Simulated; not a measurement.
**CrB2: phonons with PBEsol**

The system is CrB2.

```xyz
3
Lattice="2.9700 0.0000 0.0000 -1.4850 2.5721 0.0000 0.0000 0.0000 3.0700" Properties=species:S:1:pos:R:3 pbc="T T T"
Cr    0.0000    0.0000    0.0000
B     1.4850    0.8574    1.5350
B     0.0000    1.7147    1.5350
```

```json
{"Program": "unnamed code", "Task": "phonons", "Functional": "PBEsol", "Potentials or basis": "built-in PAW", "Cutoff": "420 eV (not typed: the program's choice for these potentials)", "k mesh": "9 × 9 × 7", "Occupations": "fermi-dirac, width 0.05 eV", "Spin": "collinear spin, ferromagnetic start", "Starting moments": "[3.0, 0.0, 0.0] μB"}
```

```yaml
Band_gap_on_the_k_mesh: none (metal or under the smearing width)
Net_moment: 1.08 μB per cell
Absolute_moment: 1.14 μB per cell
Site_moments: Cr +1.01; B -0.01 μB
Highest_phonon_frequency_at_Γ: 922 cm⁻¹
```

Levels at points of the mesh, in eV from the Fermi level:
Spin up:
| k point | band 8 | band 9 | band 10 | band 11 | band 12 | band 13 | band 14 | band 15 |
| --- | --- | --- | --- | --- | --- | --- | --- | --- |
| (0.00, 0.00, 0.00) | -3.70 | -2.82 | -0.44 | -0.44 | 2.10 | 2.10 | 5.19 | 5.19 |
Spin down:
```tsv
k point	band 6	band 7	band 8	band 9	band 10	band 11	band 12	band 13
(0.00, 0.00, 0.00)	-3.47	-3.47	-2.78	-2.63	0.31	0.31	2.67	2.67
```

Phonon frequencies in cm⁻¹ (negative: imaginary):
```tsv
q point	frequencies
(0.000, 0.000, 0.000)	0 0 0 388 388 392 497 922 922
```

Run time: 17 s on 2 threads of Intel(R) Xeon(R) Processor @ 2.70GHz, on a shared host, peak memory 0.54 GiB.

Caveat: a cell with one magnetic atom can't hold antiferromagnetic order, which such compounds often take.
